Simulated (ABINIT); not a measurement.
Wanted: the native input for an ABINIT 10.8.3 (patched build) run.

| Property | Result |
| --- | --- |
| Task | equation of state |
| Functional | PBE |
| Potentials or basis | JTH PAW PBE v2.0 |
| Cutoff | 408 eV |
| k mesh | 12 × 12 × 12 |
| Occupations | fermi-dirac, width 0.05 eV |
| Spin | no spin polarisation |
| Fine-grid cutoff | 816.342 eV |
| Exchange and correlation inside the PAW spheres | full angular mesh (pawxcdev 0, this build's default; the released program takes 1) |

The system is Al2Ru.

```xyz
3
Lattice="-1.5604 1.5604 4.2218 1.5604 -1.5604 4.2218 1.5604 1.5604 -4.2218" Properties=species:S:1:pos:R:3 pbc="T T T"
Ru    0.0000    0.0000    0.0000
Al    0.0000    0.0000    2.8776
Al    0.0000    0.0000    5.5660
```

The cell comes from a database or a generator and needn't be the stable form of this composition.

The input as run:

run.abi

```
# Datasets: one volume each
ndtset 7
getwfk -1
scalecart1 3*0.9795861087
scalecart2 3*0.9864848297
scalecart3 3*0.9932883884
scalecart4 3*1.0000000000
scalecart5 3*1.0066227096
scalecart6 3*1.0131594038
scalecart7 3*1.0196128224

# Pseudopotentials
pp_dirpath "./"
pseudos "Ru.GGA_PBE-JTH.xml, Al.GGA_PBE-JTH.xml"

# Structure
acell 3*1.0
rprim
    -2.9487695007     2.9487695007     7.9780563165
     2.9487695007    -2.9487695007     7.9780563165
     2.9487695007     2.9487695007    -7.9780563165
ntypat 2
znucl 44 13
natom 3
typat 1 2 2
xred
     0.0000000000     0.0000000000     0.0000000000
     0.3407978100     0.3407978100     0.0000000000
     0.6592021900     0.6592021900     0.0000000000

# Plane-wave basis
ecut 408.170794 eV
pawecutdg 30.0

# k points
kptopt 1
ngkpt 12 12 12
nshiftk 1
shiftk 0.0 0.0 0.0

# Exchange and correlation
ixc 11

# Bands and occupations
nband 15
occopt 3
tsmear 0.00183747

# SCF cycle
nstep 100
tolvrs 1.0e-9

# Output
iomode 3
prtwf 1
prtden 0
prteig 0
prtebands 0
enunit 1
```

Potentials or basis: JTH PAW PBE v2.0.

Launch:

```sh
$ abinit run.abi > log 2>&1
```

Results of the run:

```
Equilibrium volume                        : 14.03 Å³/atom
Bulk modulus at fixed shape and positions : 171 GPa
Pressure derivative of the bulk modulus   : 4.5
```

Caveat: pressures at fixed basis lie under the slope of the energies; the cell was scaled at fixed shape and fractional positions, which overstates the stiffness of a crystal with free parameters, most of all of layers and chains.

Wall time 7.4 min on 1 thread of Arm Neoverse V2 (shared host), peak memory 0.21 GiB.
